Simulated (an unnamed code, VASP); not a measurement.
# One calculation of CdO2, two programs

Contents of INCAR:

```
SYSTEM = CdO2
PREC = Accurate
ENCUT = 520
EDIFF = 1E-7
ISMEAR = -1
SIGMA = 0.05
LREAL = .False.
LASPH = .True.
NELM = 100
ALGO = Normal
ISIF = 2
LWAVE = .False.
LCHARG = .False.
GGA = PE
NBANDS = 19
```

Contents of KPOINTS:

```
regular mesh
0
Gamma
  9 9 7
  0 0 0
```

File POSCAR:

```
CdO2
1.0
    3.4528984734      0.0000000000      0.0000000000
   -1.7264492367      2.9902977946      0.0000000000
    0.0000000000      0.0000000000      4.1202357249
Cd O
1 2
Direct
    0.0000000000      0.0000000000      0.0000000000
    0.3333333333      0.6666666667      0.2442190000
    0.6666666667      0.3333333333      0.7557810000
```

The input input.yaml:

```yaml
crystal:
  lattice:
    - [3.4528984734, 0.0, 0.0]
    - [-1.7264492367, 2.9902977946, 0.0]
    - [0.0, 0.0, 4.1202357249]
  atoms:
    - { symbol: Cd, position: [0.0, 0.0, 0.0] }
    - { symbol: O, position: [0.3333333333, 0.6666666667, 0.244219] }
    - { symbol: O, position: [0.6666666667, 0.3333333333, 0.755781] }
hamiltonian:
  xc: pbe
  pseudopotentials: { kind: paw }
kpoints:
  mp_grid: { grid: [9, 9, 7] }
scf:
  occupations: { method: fermi_dirac, width: 0.05 }
output:
  forces: true
  stress: true
  eigenvalues: true
```

Change from the starting cell: volume scaled by 0.98.

Alike in both runs: task single point; functional PBE; k mesh 9 × 9 × 7; occupations fermi-dirac, width 0.05 eV; no spin polarisation.

|  | VASP | unnamed code |
| --- | --- | --- |
| version | VASP 6.6.1 | unnamed code |
| potentials or method | VASP PAW PBE potentials, release 64 (Cd, O) | unnamed-code PAW |
| plane-wave cutoff (eV) | 520 | 420 |
| valence electrons in the cell | 24 | 32 |

The unnamed code gave:

* gap on the k mesh at the Fermi level (eV): none
* pressure (GPa): -3.9
* largest component of the traceless stress (GPa): 0.42
* rms of the force components (eV/Å): 0.006

Q: What did VASP give for the same quantities?

A: gap on the k mesh at the Fermi level (eV): none; pressure (GPa): -2.5; largest component of the traceless stress (GPa): 1.15; rms of the force components (eV/Å): 0.063.

Atom by atom the forces differ by 0.057 eV/Å (rms over components). A gap of «none» marks a metal or a gap that the smearing closes. The two sets of potentials don't hold the same shells in valence.

Caveats: the pressure holds a Pulay correction of +0.6 GPa for the finite cutoff (unnamed code).

Cost of the runs:

- unnamed code: 1.7 s of wall time on 2 threads of an Arm Neoverse V1, started by `dft run input.yaml --threads 2 --pin off --max-ram 5120MiB --backend cpu --events-out ev --progress --plain --runs-dir out`.

Each time is that of a single run on a shared host, so it is rough. A time includes anything else that the run computed. The unnamed code was a development build.
